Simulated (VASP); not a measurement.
Set up this calculation in VASP 6.6.1, as the native input.

```
Task                            : G0W0 quasiparticle levels
Functional                      : PBE
Potentials or basis             : VASP PAW PBE potentials, release 64 (Zn_GW, Mg_GW, O_GW)
Cutoff                          : 500 eV
k mesh                          : 4 × 4 × 4
Occupations                     : gaussian, width 0.01 eV
Spin                            : no spin polarisation
Cutoff of the response function : 150
Frequency points                : 64
Empty bands                     : 165
GW scheme                       : G0W0
GW iterations                   : 1
Valence bands in the BSE        : 3
Conduction bands in the BSE     : 4
Further INCAR settings          : ALGO = BSE; EDIFF = 1e-08; NBANDS = 178
```

Crystal: MgZnO2.

```
Zn Mg O
1.0
     1.52181    0.87862    4.94647
    -1.52181    0.87862    4.94647
     0.00000   -1.75724    4.94647
Zn Mg O
1 1 2
Direct
  0.50000 0.50000 0.50000
  0.00000 0.00000 0.00000
  0.74709 0.74709 0.74709
  0.25291 0.25291 0.25291
```

The cell comes from a database or a generator and needn't be the stable form of this composition.

One way to write it, as run:

POSCAR

```
MgZnO2
1.0
    1.5218139929      0.8786197184      4.9464700837
   -1.5218139929      0.8786197184      4.9464700837
    0.0000000000     -1.7572394369      4.9464700837
Zn Mg O
1 1 2
Direct
    0.5000000000      0.5000000000      0.5000000000
    0.0000000000      0.0000000000      0.0000000000
    0.7470870000      0.7470870000      0.7470870000
    0.2529130000      0.2529130000      0.2529130000
```

INCAR.step1

```
PREC = Accurate ; ENCUT = 500
EDIFF = 1E-8 ; ISMEAR = 0
SIGMA = 0.01 ; LREAL = False
LASPH = True ; NELM = 80
ALGO = Fast ; LWAVE = True
LCHARG = False ; GGA = PE
```

INCAR.step2

```
PREC = Accurate ; ENCUT = 500
EDIFF = 1E-8 ; ISMEAR = 0
SIGMA = 0.01 ; LREAL = False
LASPH = True ; NELM = 1
ALGO = Exact ; LWAVE = True
LCHARG = False ; GGA = PE
NBANDS = 178 ; LOPTICS = True
ISTART = 1
```

INCAR.step3

```
PREC = Accurate ; ENCUT = 500
EDIFF = 1E-8 ; ISMEAR = 0
SIGMA = 0.01 ; LREAL = False
LASPH = True ; ALGO = EVGW0
LWAVE = True ; LCHARG = False
GGA = PE ; NELMGW = 1
NBANDS = 178 ; ENCUTGW = 150
NOMEGA = 64 ; PRECFOCK = Fast
ISTART = 1 ; NBANDSGW = 21
```

INCAR.step4

```
PREC = Accurate ; ENCUT = 500
EDIFF = 1E-8 ; ISMEAR = 0
SIGMA = 0.01 ; LREAL = False
LASPH = True ; ALGO = BSE
LWAVE = False ; LCHARG = False
GGA = PE ; NBANDS = 178
ENCUTGW = 150 ; NBANDSO = 3
NBANDSV = 4 ; ANTIRES = 0
OMEGAMAX = 20 ; PRECFOCK = Fast
ISTART = 1 ; NBSEEIG = 10
```

KPOINTS

```
Automatic mesh
0
Gamma
  4 4 4
```

Potentials or basis: VASP PAW PBE potentials, release 64 (Zn_GW, Mg_GW, O_GW).

Launch:

```bash
$ cat potpaw_PBE.64/Zn_GW/POTCAR potpaw_PBE.64/Mg_GW/POTCAR potpaw_PBE.64/O_GW/POTCAR > POTCAR
$ cp INCAR.step1 INCAR
$ mpirun -np 1 vasp_std > vasp.out
$ cp INCAR.step2 INCAR
$ mpirun -np 1 vasp_std > vasp.out
$ cp INCAR.step3 INCAR
$ mpirun -np 1 vasp_std > vasp.out
$ cp INCAR.step4 INCAR
$ mpirun -np 1 vasp_std > vasp.out
```

Results of the run:

```
Band gap on the k mesh, mean-field level : 2.38 eV, indirect (least direct gap 2.70 eV)
Quasiparticle gap                        : 4.24 eV
Least direct quasiparticle gap           : 4.64 eV
```

Caveat: the k mesh is coarse (spacing up to 0.61 Å⁻¹), so the values aren't converged; bands, screening cutoff and mesh are small and nothing is extrapolated, so the quasiparticle values aren't converged.

Wall time 12 min on 1 thread of Intel(R) Xeon(R) 6975P-C (Granite Rapids) (shared host), peak memory 0.51 GiB.
